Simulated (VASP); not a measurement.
# NbC (Niobocarbide) (Fm-3m) in VASP: settings compared, part 2 of 2

VASP 6.6.1. Earlier steps stand in the parts before.

### 3 Phonons, BEEF-vdW

POSCAR reads:

```
NbC
1.0
    0.0000000000      2.2345500000      2.2345500000
    2.2345500000      0.0000000000      2.2345500000
    2.2345500000      2.2345500000      0.0000000000
Nb C
1 1
Cartesian
    0.0000000000      0.0000000000      0.0000000000
    2.2345500000      2.2345500000      2.2345500000
```

INCAR.step1 reads:

```
PREC = Accurate ; ENCUT = 580
EDIFF = 1E-8 ; ISMEAR = 0
SIGMA = 0.05 ; LREAL = False
LASPH = True ; NELM = 100
ALGO = Normal ; ISIF = 3
LWAVE = False ; LCHARG = False
GGA = BF ; LUSE_VDW = True
ZAB_VDW = -1.8867 ; IBRION = 2
NSW = 40 ; EDIFFG = -0.002
```

INCAR.step2 reads:

```
PREC = Accurate ; ENCUT = 580
EDIFF = 1E-8 ; ISMEAR = 0
SIGMA = 0.05 ; LREAL = False
LASPH = True ; NELM = 100
ALGO = Normal ; ISIF = 2
LWAVE = False ; LCHARG = False
GGA = BF ; LUSE_VDW = True
ZAB_VDW = -1.8867 ; IBRION = 6
NFREE = 2 ; POTIM = 0.015
NSW = 1
```

KPOINTS reads:

```
Automatic mesh
0
Gamma
  7 7 7
```

Potentials or basis: VASP PAW PBE potentials, release 64 (Nb_pv, C).

Launch:

```sh
$ cat potpaw_PBE.64/Nb_pv/POTCAR potpaw_PBE.64/C/POTCAR > POTCAR
$ cp INCAR.step1 INCAR
$ mpirun -np 1 vasp_std > vasp.out
$ cp CONTCAR POSCAR
$ cp INCAR.step2 INCAR
$ mpirun -np 1 vasp_std > vasp.out
```

OUTCAR:

```text
PREC = Accurate
   ENCUT = 580
   EDIFF = 1E-8
   ISMEAR = 0
   LREAL = False
   LASPH = True
   NELM = 100
   ISIF = 2
   GGA = BF
   IBRION = 6
   NFREE = 2
   POTIM = 0.015
   NSW = 1

 ion  position               nearest neighbor table
   1  0.000  0.000  0.000-   2 2.25   2 2.25   2 2.25   2 2.25   2 2.25   2 2.25
   2  0.500  0.500  0.500-   1 2.25   1 2.25   1 2.25   1 2.25   1 2.25   1 2.25

  LATTYP: Found a face centered cubic cell.
 ALAT       =     4.5075791912

  Lattice vectors:

 A1 = (   0.0000000000,   2.2537895956,   2.2537895956)
 A2 = (   2.2537895956,   0.0000000000,   2.2537895956)
 A3 = (   2.2537895956,   2.2537895956,   0.0000000000)

Analysis of symmetry for initial positions (statically):
=====================================================================
 Subroutine PRICEL returns:
 Original cell was already a primitive cell.

 Routine SETGRP: Setting up the symmetry group for a
 face centered cubic supercell.

 Subroutine GETGRP returns: Found 48 space group operations
 (whereof 48 operations were pure point group operations)
 out of a pool of 48 trial point group operations.

The static configuration has the point symmetry O_h .

Analysis of symmetry for dynamics (positions and initial velocities):
=====================================================================
 Subroutine PRICEL returns:
 Original cell was already a primitive cell.

 Routine SETGRP: Setting up the symmetry group for a
 face centered cubic supercell.

 Subroutine GETGRP returns: Found 48 space group operations
 (whereof 48 operations were pure point group operations)
 out of a pool of 48 trial point group operations.

The dynamic configuration has the point symmetry O_h .

 Subroutine INISYM returns: Found 48 space group operations
 (whereof 48 operations are pure point group operations),
[... 309 lines left out ...]
 val. band max:        7.1922723295   @ k =   0.0000  -0.4286   0.2857
 cond. band min:       7.2610304841   @ k =   0.4286   0.1429   0.0000
 fundamental gap:      0.0687581545
 Fermi energy:         7.1981432547

 k-point     1 :       0.0000    0.0000    0.0000
  band No.  band energies     occupation
      1     -24.7824      2.00000
      2     -24.7823      2.00000
      3     -24.7823      2.00000
      4      -6.3410      2.00000
      5       5.7573      2.00000
      6       5.7573      2.00000
      7       5.7650      2.00000
      8       6.9661      2.00000
      9       7.0294      2.00000
     10       7.0294      2.00000
     11       7.3309      0.00017
[... 309 lines left out ...]
 k-point    24 :       0.0000   -0.4286    0.1429
  band No.  band energies     occupation
      1     -25.4623      2.00000
      2     -24.9569      2.00000
      3     -24.8761      2.00000
      4      -3.2590      2.00000
      5       0.1981      2.00000
      6       2.3221      2.00000
      7       2.3923      2.00000
      8       8.6343      0.00000
      9       8.8345      0.00000
     10      10.0679      0.00000
     11      13.7463      0.00000

 [... further k-points ...]
[... 5 lines left out ...]
  --------------------------------------------------------------------------------------
  -------------------------------------------------------------------------------------
  Total        0.0170498      0.0021410      0.0021410     -0.0000000      0.0000000      0.0000000
  in kB        1.1930539      0.1498153      0.1498153     -0.0000000      0.0000000      0.0000000
  external PRESSURE =       0.4975615 kB  Pullay stress =       0.0000000 kB
[... 21 lines left out ...]
  energy  without entropy=      -16.0793601500  energy(sigma->0) =      -16.08053574

Total vdW correction in eV:      1.6045682

 INTERNAL STRAIN TENSORS FROM DISPLACED ATOMS
 ============================================

 INTERNAL STRAIN TENSOR FOR ION    1 for displacements in x,y,z  (eV/Angst):
          X           Y           Z          XY          YZ          ZX
  --------------------------------------------------------------------------------
  x     0.00000     0.00000     0.00000     0.00000     0.00000     0.00000
  y     0.00000     0.00000     0.00000     0.00000     0.00000     0.00000
  z     0.00000     0.00000     0.00000     0.00000     0.00000     0.00000

 INTERNAL STRAIN TENSOR FOR ION    2 for displacements in x,y,z  (eV/Angst):
          X           Y           Z          XY          YZ          ZX
  --------------------------------------------------------------------------------
  x     0.00000     0.00000     0.00000     0.00000     0.00000     0.00000
  y     0.00000     0.00000     0.00000     0.00000     0.00000     0.00000
  z     0.00000     0.00000     0.00000     0.00000     0.00000     0.00000

 Eigenvectors and eigenvalues of the dynamical matrix
 ----------------------------------------------------

   1 f  =   14.182433 THz    89.110852 2PiTHz  473.075029 cm-1    58.653802 meV
             X         Y         Z           dx          dy          dz
      0.000000  0.000000  0.000000    -0.334776   -0.058127    0.000000
      2.253790  2.253790  2.253790     0.926639    0.160892    0.000000
[... 21 lines left out ...]
   6 f/i=    0.000550 THz     0.003456 2PiTHz    0.018349 cm-1     0.002275 meV
             X         Y         Z           dx          dy          dz
      0.000000  0.000000  0.000000    -0.023956   -0.189515    0.920900
      2.253790  2.253790  2.253790    -0.008655   -0.068468    0.332702

 ELASTIC MODULI CONTR FROM IONIC RELAXATION (kBar)
 Direction    XX          YY          ZZ          XY          YZ          ZX
 --------------------------------------------------------------------------------
 XX           0.0000      0.0000      0.0000      0.0000      0.0000      0.0000
 YY           0.0000      0.0000      0.0000      0.0000      0.0000      0.0000
 ZZ           0.0000      0.0000      0.0000      0.0000      0.0000      0.0000
 XY           0.0000      0.0000      0.0000      0.0000      0.0000      0.0000
 YZ           0.0000      0.0000      0.0000      0.0000      0.0000      0.0000
 ZX           0.0000      0.0000      0.0000      0.0000      0.0000      0.0000
 --------------------------------------------------------------------------------
```

OUTCAR.step1:

```text
PREC = Accurate
   ENCUT = 580
   EDIFF = 1E-8
   ISMEAR = 0
   LREAL = False
   LASPH = True
   NELM = 100
   ISIF = 3
   GGA = BF
   IBRION = 2
   NSW = 40
   EDIFFG = -0.002

[... 394 lines left out ...]
 fundamental gap:      0.0688636908
 Fermi energy:         7.1981357540

 k-point     1 :       0.0000    0.0000    0.0000
  band No.  band energies     occupation
      1     -24.7836      2.00000
      2     -24.7836      2.00000
      3     -24.7836      2.00000
      4      -6.3406      2.00000
      5       5.7642      2.00000
      6       5.7642      2.00000
      7       5.7642      2.00000
      8       7.0220      2.00000
      9       7.0220      2.00000
     10       7.0220      2.00000
     11       7.3301      0.00019
[... 297 lines left out ...]
  energy  without entropy=      -16.0798086869  energy(sigma->0) =      -16.08098429

Total vdW correction in eV:      1.6044903

 reached required accuracy - stopping structural energy minimisation
```

OSZICAR.step1:

```text
N       E                     dE             d eps       ncg     rms          rms(c)
DAV:   1     0.129001629119E+03    0.12900E+03   -0.83374E+03   440   0.150E+03
DAV:   2    -0.100033194544E+02   -0.13900E+03   -0.13275E+03   503   0.479E+02
DAV:   3    -0.193898389897E+02   -0.93865E+01   -0.85512E+01   697   0.100E+02
[... 95 lines left out ...]
DAV:   1    -0.160821599575E+02   -0.59024E-07   -0.34154E-07   506   0.851E-03    0.205E-03
DAV:   2    -0.160821599373E+02    0.20188E-07   -0.22317E-08   319   0.315E-03    0.373E-04
DAV:   3    -0.160821599201E+02    0.17228E-07   -0.92508E-09   335   0.101E-03    0.139E-04
DAV:   4    -0.160821599006E+02    0.19420E-07   -0.21616E-09   229   0.580E-04    0.440E-05
DAV:   5    -0.160821598937E+02    0.69545E-08   -0.66109E-10   229   0.491E-04
  15 F= -.16082160E+02 E0= -.16080984E+02  d E =-.420735E-07
```

Wall time 6.5 min (1 thread of Intel Xeon Platinum 8488C (Sapphire Rapids), shared host); peak memory 0.34 GiB.

Results:

```yaml
Relaxed_volume: 11.45 Å³/atom
Relaxed_cell: a = 3.187 Å, b = 3.187 Å, c = 3.187 Å, α = 60.00°, β = 60.00°, γ = 60.00°
Space_group_after_relaxing_to_0.05_Å: Fm-3m (No. 225)
Highest_phonon_frequency_at_Γ_LO-TO_splitting_left_out: 473 cm⁻¹
```

Step by step:
```
step  energy change (eV)  largest force (eV/Å)  pressure (GPa)  volume (Å³)
   1              0.0000                0.0000            8.00        22.32
   2              0.0440                0.0000          -14.02        24.16
   3             -0.0142                0.0000           -0.12        22.91
   4             -0.0142                0.0000            0.04        22.90
   5             -0.0142                0.0000            0.04        22.90
   6             -0.0142                0.0000            0.04        22.90
   7             -0.0142                0.0000            0.03        22.90
   8             -0.0142                0.0000            0.03        22.90
   9             -0.0142                0.0000            0.03        22.90
  10             -0.0142                0.0000            0.03        22.90
  11             -0.0142                0.0000            0.03        22.90
  12             -0.0142                0.0000            0.03        22.90
  13             -0.0142                0.0000            0.03        22.90
  14             -0.0142                0.0000            0.03        22.90
  15             -0.0142                0.0000            0.03        22.90
```

Final structure:
```
CELL_PARAMETERS angstrom
0.00000 2.25379 2.25379
2.25379 0.00000 2.25379
2.25379 2.25379 0.00000
ATOMIC_POSITIONS crystal
Nb 0.00000 0.00000 0.00000
C 0.50000 0.50000 0.50000
```

Phonon frequencies in cm⁻¹ (negative: imaginary):
```tsv
q point	frequencies
(0.000, 0.000, 0.000)	0 0 0 473 473 473
```

Caveat: the PAW data sets were made with another functional, which shifts forces and pressure a little.

### 4 The reference run

An earlier run on the cell as given: functional PBE; potentials or basis VASP PAW PBE potentials, release 64 (Nb_sv, C); cutoff 520 eV; k mesh 10 × 10 × 10; occupations fermi-dirac, width 0.05 eV; no spin polarisation.

* Pressure: 2.7 GPa
* Band gap on the k mesh: none (metal or under the smearing width)
